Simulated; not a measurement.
# PbSe: the effect of functional

PbSe:

```
CELL_PARAMETERS angstrom
3.80938 0.00000 0.00000
0.00000 3.80938 0.00000
0.00000 0.00000 3.80938
ATOMIC_POSITIONS crystal
Pb 0.00000 0.00000 0.00000
Se 0.50000 0.50000 0.50000
```

Measurements of this composition are mostly on another form, of space group No. 225.

The cell isn't the ideal one: volume scaled by 1.02.

Alike in all runs:

* Program: an electronic-structure code
* Task: single point
* Potentials or basis: all-electron LAPW, scalar-relativistic
* Cutoff: 153 eV (chosen from the basis error)
* Basis error allowed: 0.001 eV/atom
* k mesh: 7 × 7 × 7
* Occupations: fermi-dirac, width 0.05 eV
* Spin: no spin polarisation

```csv
functional,pressure (GPa)
LDA,-5.6
PBEsol,-4.0
r2SCAN,?
```

Problem. What does the run with functional r2SCAN give?

Solution. Pressure -1.7 GPa.

Runs at the PBE level aren't shown here.

Time and hardware: 3 timed runs behind this (inputs of 2 atoms) needed 6.7 to 10 s of wall time each, on one thread of Arm Neoverse V1. The hosts were shared, and the program was a development build.
